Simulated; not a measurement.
# A relaxed cell of Ti3Hg against its rivals

Atoms and cell were relaxed at zero pressure (-1.5 % in volume from the start). The relaxed cell:

```
Ti Hg
1.0
     4.13929    0.00000    0.00000
     0.00000    4.13929    0.00000
     0.00000    0.00000    4.13929
Ti Hg
3 1
Direct
  0.00000 0.50000 0.50000
  0.50000 0.00000 0.50000
  0.50000 0.50000 0.00000
  0.00000 0.00000 0.00000
```

Space group Pm-3m (No. 221); conventional cell a = 4.139 Å, b = 4.139 Å, c = 4.139 Å, α = 90.00°, β = 90.00°, γ = 90.00°.

Method: PBE, PAW datasets, plane waves to 420 eV, 8×8×8 Γ-centred mesh, fermi-dirac occupations of width 0.100 eV. Spin: none; no U, no spin-orbit coupling.

Question: Where does it lie against the elements?

Answer: -0.041 eV an atom at 0 K against the elements' lowest computed crystals and the free molecules of gases, with no empirical correction.

Question: Does it lie on the convex hull?

Answer: Among the phases that we computed and relaxed alike, the lowest mixture with other formulas is 50 % Ti + 50 % TiHg (shares of atoms). The cell lies 29 meV an atom below it, so this formula doesn't split. Another structure of the same formula lies 72 meV an atom lower, so this cell is a metastable form.

The start was: a database entry at a slightly scaled volume.

Caveats: differences under 20 meV an atom lie within the error of meshes and cutoff; no moments were allowed, so a magnetic state may lie lower; the relaxation keeps the start's symmetry, so a distorted cell may lie lower; no spin-orbit coupling, which can move compounds of heavy elements by tens of meV.

Run time: the run behind this (4 atoms in its input) took 37 s of wall time on 2 threads of Intel Xeon Platinum 8259CL (Skylake/Cascade Lake), with a peak memory of 0.47 GiB. Command: `dft run input.yaml --threads 2 --pin off --max-ram 3584MiB --backend cpu --events-out ev --progress --plain --runs-dir out`. The host was shared, so the time is rough. The program was a development build.
